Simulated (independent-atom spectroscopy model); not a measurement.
Calculated for a thin film: kinematic factor at the mean atomic weight, Rutherford cross section in the laboratory frame with L'Ecuyer screening, area = atoms × cross section. Energy loss, isotope splitting and nuclear resonances are left out, resolution is ideal, and atoms about as light as the ion give no peak. Conditions: 2.3 MeV ⁴He ions, scattering angle 120°.

Q: Every element of the compound shows at least one peak. Which elements are present, and in what ratio?

```
energy (keV)  relative intensity
        1578               100.0
        1789                95.4
        1903                83.0
```

In this model the signal per atom, relative to the largest, is 0.301 for the peak at 1578, 0.574 for the peak at 1789, 1.00 for the peak at 1903.

A: Ti₂CuS₄. Assignments: 1578 S, 1789 Ti, 1903 Cu. Intensity over signal per atom gives S 100.0/0.301 ≈ 330, Ti 95.4/0.574 ≈ 170, Cu 83.0/1.00 ≈ 83, in the ratio 4 : 2 : 1.
